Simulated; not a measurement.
Write the native input for the program that does the following.

```yaml
Task: single point
Functional: PBE
Potentials_or_basis: built-in PAW
Cutoff: "420 eV (not typed: the program's choice for these potentials)"
k_mesh: 7 × 7 × 6
Occupations: gaussian, width 0.017 eV
Spin: no spin polarisation
```

PbO (Litharge):

```xyz
4
Lattice="3.9900 0.0000 0.0000 0.0000 3.9900 0.0000 0.0000 0.0000 5.0100" Properties=species:S:1:pos:R:3 pbc="T T T"
Pb    1.9950    0.0000    3.8076
Pb    0.0000    1.9950    1.2024
O     1.9950    1.9950    0.0000
O     0.0000    0.0000    0.0000
```

These files were run (other wordings do the same):

input.yaml

```yaml
crystal:
  lattice:
    - [3.99, 0.0, 0.0]
    - [0.0, 3.99, 0.0]
    - [0.0, 0.0, 5.01]
  atoms:
    - { symbol: Pb, position: [0.5, 0.0, 0.76] }
    - { symbol: Pb, position: [0.0, 0.5, 0.24] }
    - { symbol: O, position: [0.5, 0.5, 0.0] }
    - { symbol: O, position: [0.0, 0.0, 0.0] }
hamiltonian:
  xc: pbe
  pseudopotentials: { kind: paw }
kpoints:
  mp_grid: { grid: [7, 7, 6] }
scf:
  occupations: { method: gaussian, width: 0.017 }
output:
  forces: true
  stress: true
  eigenvalues: true
```

Potentials or basis: built-in PAW.

Launch:

```bash
$ dft run input.yaml --threads 2 --pin off --max-ram 5632MiB --backend cpu --events-out ev --progress --plain --runs-dir out
```

It gave:

The pressure is 3.0 GPa, the largest force is 0.010 eV/Å and the band gap on the k mesh is 1.41 eV, indirect (least direct gap 2.39 eV).

Caveat: odd divisions of the mesh miss points on the zone boundary, where band edges often lie, so the gap on the mesh can be too wide; the pressure holds a Pulay correction of +0.3 GPa for the finite cutoff; spin-orbit coupling is left out, which as a rule narrows the gap of such compounds by several tenths of an eV.

Run time: 7.1 s on 2 threads of Intel(R) Xeon(R) Processor @ 2.50GHz (Skylake/Cascade Lake), with other jobs on the host, peak memory 0.39 GiB.
